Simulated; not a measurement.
# SrGeO3 (Pm-3m): reference runs

Reference runs on SrGeO3: the cell as given and a disturbed copy.

Program: an electronic-structure code. These are calculated values, not measurements. Logs are shortened: lines on timing, memory, paths and dates and some standing lists are left out, and cuts for length are marked.

## (1) The structure

The structure is cubic, space group Pm-3m (No. 221). The conventional cell has a = 3.857 Å, b = 3.857 Å, c = 3.857 Å, α = 90.00°, β = 90.00°, γ = 90.00°. Sr (site symmetry m-3m) has 12 O at 2.73 Å as nearest neighbours. Around Ge (site symmetry m-3m) lie 6 O at 1.93 Å. Around O (site symmetry 4/mmm) lie 2 Ge at 1.93 Å.

The cell comes from a database or a generator and needn't be the stable form of this composition.

## (2) Single point, PBE

Input file input.yaml:

```yaml
crystal:
  lattice:
    - [3.85681, 0.0, 0.0]
    - [0.0, 3.85681, 0.0]
    - [0.0, 0.0, 3.85681]
  atoms:
    - { symbol: Sr, position: [0.0, 0.0, 0.0] }
    - { symbol: Ge, position: [0.5, 0.5, 0.5] }
    - { symbol: O, position: [0.0, 0.5, 0.5] }
    - { symbol: O, position: [0.5, 0.0, 0.5] }
    - { symbol: O, position: [0.5, 0.5, 0.0] }
hamiltonian:
  xc: pbe
  pseudopotentials: { kind: paw }
kpoints:
  mp_grid: { grid: [7, 7, 7] }
scf:
  occupations: { method: fermi_dirac, width: 0.05 }
output:
  forces: true
  stress: true
  eigenvalues: true
  write_density: true
  write_potential: true
  elf: true
  volumetric_format: npy
```

Potentials or basis: built-in PAW.

On the command line:

```
> dft run input.yaml --threads 2 --pin off --max-ram 5120MiB --backend cpu --events-out ev --progress --plain --runs-dir out
```

Standard output:

```text
Warning: RAYON_NUM_THREADS=2 ignored (pool sized by the plan → 2); use --threads N
Engine: dft, x86_64-unknown-linux-gnu
Pseudopotentials: kind: paw
Pseudopotential: Sr, paw, valence charge 10, recommended cutoff 420 eV (normal), Sr.paw
Pseudopotential: Ge, paw, valence charge 14, recommended cutoff 420 eV (normal), Ge.paw
Pseudopotential: O, paw, valence charge 6, recommended cutoff 420 eV (normal), O.paw
Functional definition: PBE
  parameter kappa = 0.804
  parameter beta = 0.06672455060314922
  exchange = pbe_x(kappa = kappa, mu = beta*pi^2/3)
  correlation = pbe_c(beta = beta)
Crystal: 5 atoms, lattice volume = 57.370 Å³
Basis set: ecut = 420 eV, 1141 PW (Γ), exchange–correlation on 54×54×54 points (8 copies of the dense FFT grid, shifted against one another)
Bands: 26, of which v1, the nominal top of the filled ones, is band 21 counted from 1 (20 counted from 0)
Symmetry: 48 space group operations
Space group: Pm-3m (ITA 221), of the structure as read, at distance tolerance 3.9e-5 Å
k-points: 20 of 343
Non-local potential: Sr, projectors of the file, l = 0: 3, l = 1: 2, l = 2: 2
Non-local potential: Ge, projectors of the file, l = 0: 2, l = 1: 2, l = 2: 3, l = 3: 1
Non-local potential: O, projectors of the file, l = 0: 2, l = 1: 2, l = 2: 1
PAW form: soft (Blöchl's): semilocal exchange-correlation on the pseudo side does not see the compensation charge
PAW one-centre angular grid: Sr, 110 points (default); XC on 64 Gauss nodes
PAW one-centre angular grid: Ge, 590 points (default); XC on 64 Gauss nodes
PAW one-centre angular grid: O, 110 points (default); XC on 64 Gauss nodes
Initial density: superposition of atomic densities (neutral atoms: chi_scale 0, normalization atom), corrected by the library's trained network
Initial wavefunctions: pseudopotential atomic-orbital guess
Functional: x = pbe(κ = 0.804, μ = 0.2195149727645171), c = pbe(β = 0.06672455060314922)
SCF iter   1: F=—  HF=-9544.897685 eV  |F-HF|=—  |Δ(HF+E_count)|=         —  Δρ=2.24e-3  dr2=1.52e-3  ethr=1.77e-3  ⟨swp⟩=6.5  Hψ=2665  notcnv=0
preconditioner: auto → Resta (q_TF=auto, 2.590 Å⁻¹)  ε∞=3.5  [insulator: Δε(μ)=0.930 eV  Ē_g=19.552 eV  σ=0.050 eV  W_gap=0.96  n_scr=18 (ndim 8)  ℏωp=31.0 eV  f_vac=0.000  D(μ)=0.11/eV (n_scr^D=0)  ε∞_Penn≈3.5]
SCF iter   2: F=—  HF=-9544.900343 eV  |F-HF|=—  |Δ(HF+E_count)|=   2.66e-3  Δρ=1.36e-3  dr2=7.87e-4  ethr=3.61e-6  ⟨swp⟩=2.9  Hψ=1169  notcnv=0
SCF iter   3: F=—  HF=-9544.900230 eV  |F-HF|=—  |Δ(HF+E_count)|=   1.12e-4  Δρ=6.57e-4  dr2=1.58e-4  ethr=1.87e-6  ⟨swp⟩=2.0  Hψ=670  notcnv=0
SCF iter   4: F=—  HF=-9544.900277 eV  |F-HF|=—  |Δ(HF+E_count)|=   4.69e-5  Δρ=1.78e-4  dr2=8.00e-6  ethr=3.76e-7  ⟨swp⟩=2.8  Hψ=960  notcnv=0
SCF iter   5: F=—  HF=-9544.900234 eV  |F-HF|=—  |Δ(HF+E_count)|=   4.35e-5  Δρ=6.66e-5  dr2=2.34e-6  ethr=1.90e-8  ⟨swp⟩=2.1  Hψ=876  notcnv=0
SCF iter   6: F=—  HF=-9544.900233 eV  |F-HF|=—  |Δ(HF+E_count)|=   6.82e-7  Δρ=3.27e-5  dr2=7.51e-7  ethr=5.56e-9  ⟨swp⟩=2.0  Hψ=789  notcnv=0
SCF iter   7: F=-9544.900233 eV  HF=-9544.900233 eV  |F-HF|=5.04e-8  |Δ(HF+E_count)|=   1.76e-7  Δρ=9.07e-6  dr2=7.21e-8  ethr=2.38e-10  ⟨swp⟩=10.9  Hψ=4114  notcnv=0
SCF 1 converged in 7 iterations: F = -9544.900233 eV  dr2 = 7.21e-8
SCF converged after 7 iterations
Free energy (F): -9544.900233 eV
Harris-Foulkes:  -9544.900233 eV  (|F-HF|=5.04e-8)
Internal energy: -9544.898732 eV  (E = F + TS)
E sigma→0 (E₀):  -9544.899483 eV
Entropy (-TS):   -0.001500 eV (-0.300 meV/atom)
Fermi energy:    10.296776 eV
--- Per-component energies (eV) ---
  E_band       = -122.668720
  E_kinetic    = 888.297621
  E_local      = -3724.011840  (includes V_loc(G=0)·N_el)
  E_nonlocal   = 771.384918
  E_hartree    = 1463.469082
  E_xc         = -471.920391
  E_vxc        = -512.006724  (∫ρ·V_xc dr)
  E_paw        = -5196.498024  (= ΣΔE_a)
  E_vpaw       = -473.268794  (= ΣTr[D̂ρ^β])
  E_aug_tail   = 0.008005  (compensation charges beyond the density's cutoff)
  E_ewald      = -3275.628104
  E_smearing   = -0.001500  (= −TS)
  E_closure    = 0.000000  (closes the sum)
  Σ components = -9544.900233   (vs F -9544.900233, Δ=0.00e0)
--- Forces (eV/Å), atoms counted from 1 ---
  atom   1  Sr    -0.00000000     0.00000000    -0.00000000
  atom   2  Ge     0.00000000    -0.00000000     0.00000000
  atom   3  O      0.00000000    -0.00000000     0.00000000
  atom   4  O      0.00000000    -0.00000000     0.00000000
  atom   5  O      0.00000000    -0.00000000    -0.00000000
  max |Σ_I F_I| component: 1.15e-28 eV/Å
--- Stress (GPa, compression-positive) ---
       -0.235632       0.000000       0.000000
        0.000000      -0.235632       0.000000
        0.000000       0.000000      -0.235632
  P = ⅓ Tr σ = -0.2356 GPa (-2.356 kbar)
--- Band table (eV; the first three rows and the last of 20) ---
  k-point 0: bands = ["-22.2166", "-14.2379", "-14.2379", "-13.9924", "-13.9924", "-13.9924", "-8.8862", "-5.7431", "-5.7431", "-4.2510", "-4.2510", "-4.2510", "4.2559", "4.2559", "4.2559", "8.9825", "8.9825", "8.9825", "9.4544", "9.4544", "9.4544", "10.0072", "15.8340", "15.8340", "17.2374", "17.8873"]
  k-point 1: bands = ["-22.2109", "-14.2377", "-14.2231", "-13.9936", "-13.9936", "-13.9923", "-8.8394", "-6.0268", "-5.7349", "-4.2342", "-4.2342", "-4.0988", "4.1966", "4.2727", "4.2727", "8.7294", "8.8045", "8.8777", "8.8777", "9.3650", "9.3650", "11.0580", "16.1748", "16.2017", "17.6920", "17.9925"]
  k-point 2: bands = ["-22.1982", "-14.2373", "-14.1899", "-13.9964", "-13.9964", "-13.9922", "-8.7060", "-6.5680", "-5.7164", "-4.1959", "-4.1959", "-3.8891", "4.1423", "4.3072", "4.3072", "7.9404", "8.4463", "8.6854", "8.6854", "9.1458", "9.1458", "12.7312", "17.0259", "17.0360", "18.2597", "18.9050"]
  k-point 19: bands = ["-22.1422", "-14.1155", "-14.1155", "-14.0054", "-14.0054", "-14.0051", "-7.2156", "-6.9744", "-6.9744", "-4.4686", "-4.4686", "-4.3860", "-0.4441", "7.1574", "7.2946", "7.2946", "8.3532", "8.3532", "10.0345", "10.0345", "10.1420", "16.1031", "16.5151", "16.5151", "18.8661", "20.1312"]
```

Run time: 1.3 s. Hardware: 2 threads of AMD EPYC 7R43 (Zen 3), shared host; peak memory 0.37 GiB.

Results:

```yaml
Free_energy: -9544.9002 eV
Pressure: -0.2 GPa
Band_gap_on_the_k_mesh: none (metal or under the smearing width)
```

Caveat: the pressure holds a Pulay correction of +0.6 GPa for the finite cutoff.

## (3) Single point, PBE (atoms moved at random, drawn with an rms of 0.05 Å)

Input file input.yaml:

```yaml
crystal:
  lattice:
    - [3.85681, 0.0, 0.0]
    - [0.0, 3.85681, 0.0]
    - [0.0, 0.0, 3.85681]
  atoms:
    - { symbol: Sr, position: [-0.001998, 0.008126, 0.002099] }
    - { symbol: Ge, position: [0.49735, 0.504283, 0.489563] }
    - { symbol: O, position: [0.00107, 0.484312, 0.499428] }
    - { symbol: O, position: [0.499537, -0.017902, 0.500719] }
    - { symbol: O, position: [0.508912, 0.502163, 0.009785] }
hamiltonian:
  xc: pbe
  pseudopotentials: { kind: paw }
kpoints:
  mp_grid: { grid: [7, 7, 7] }
scf:
  occupations: { method: fermi_dirac, width: 0.05 }
output:
  forces: true
  stress: true
  eigenvalues: true
```

Potentials or basis: built-in PAW.

On the command line:

```
> dft run input.yaml --threads 2 --pin off --max-ram 5120MiB --backend cpu --events-out ev --progress --plain --runs-dir out
```

Standard output:

```text
Warning: RAYON_NUM_THREADS=2 ignored (pool sized by the plan → 2); use --threads N
Engine: dft, x86_64-unknown-linux-gnu
Pseudopotentials: kind: paw
Pseudopotential: Sr, paw, valence charge 10, recommended cutoff 420 eV (normal), Sr.paw
Pseudopotential: Ge, paw, valence charge 14, recommended cutoff 420 eV (normal), Ge.paw
Pseudopotential: O, paw, valence charge 6, recommended cutoff 420 eV (normal), O.paw
Functional definition: PBE
  parameter kappa = 0.804
  parameter beta = 0.06672455060314922
  exchange = pbe_x(kappa = kappa, mu = beta*pi^2/3)
  correlation = pbe_c(beta = beta)
Crystal: 5 atoms, lattice volume = 57.370 Å³
[... 51 lines left out ...]
  atom   3  O      0.00614106    -0.01437986     0.15823413
  atom   4  O      0.00487399     1.02428764     0.15254921
  atom   5  O     -0.12529548    -0.27708579    -0.86110206
  max |Σ_I F_I| component: 1.88e-5 eV/Å
--- Stress (GPa, compression-positive) ---
       -0.169701      -0.038104       0.014443
       -0.038104       1.982637       0.351385
        0.014442       0.351385       1.735825
  P = ⅓ Tr σ = 1.1829 GPa (11.829 kbar)
--- Band table (eV; the first three rows and the last of 172) ---
  k-point 0: bands = ["-22.2191", "-14.2301", "-14.2149", "-13.9668", "-13.9628", "-13.9609", "-8.9215", "-5.7729", "-5.7632", "-4.2548", "-4.2513", "-4.2357", "4.2540", "4.2661", "4.2725", "8.9377", "8.9558", "8.9687", "9.3874", "9.4437", "9.4507", "10.1028", "15.8321", "15.8562", "17.2255", "17.8865"]
  k-point 1: bands = ["-22.2135", "-14.2234", "-14.2066", "-13.9675", "-13.9640", "-13.9614", "-8.8752", "-6.0456", "-5.7616", "-4.2380", "-4.2228", "-4.1001", "4.1584", "4.2815", "4.3322", "8.7076", "8.7427", "8.8717", "8.9071", "9.3410", "9.3591", "11.0807", "16.1801", "16.1893", "17.6629", "17.9942"]
  k-point 2: bands = ["-22.2007", "-14.2202", "-14.1761", "-13.9696", "-13.9669", "-13.9622", "-8.7437", "-6.5838", "-5.7377", "-4.1998", "-4.1930", "-3.8916", "4.0834", "4.3156", "4.4001", "7.9362", "8.3979", "8.6673", "8.7153", "9.1330", "9.1461", "12.7077", "16.9873", "17.0258", "18.2560", "18.7465"]
  k-point 171: bands = ["-22.1810", "-14.2066", "-14.1314", "-13.9745", "-13.9679", "-13.9652", "-8.3910", "-7.0764", "-6.0149", "-4.2267", "-4.0410", "-3.8989", "2.4122", "5.0315", "6.0401", "7.0280", "7.7140", "8.4231", "8.9178", "9.0894", "9.2242", "14.7252", "18.0011", "18.1602", "19.1134", "19.2096"]
```

Run time: 10 s. Hardware: 2 threads of AMD EPYC 7R43 (Zen 3), shared host; peak memory 0.56 GiB.

What came out:

| Quantity | Value |
| --- | --- |
| Free energy | -9544.8259 eV |
| Pressure | 1.2 GPa |
| Largest force | 1.036 eV/Å |
| Band gap on the k mesh | none (metal or under the smearing width) |

Forces in eV/Å, atoms in the order of the input:
```
Sr   0.022 -0.179 -0.131
Ge   0.092 -0.554  0.682
O    0.006 -0.014  0.158
O    0.005  1.024  0.153
O   -0.125 -0.277 -0.861
```

Caveat: the pressure holds a Pulay correction of +0.6 GPa for the finite cutoff.
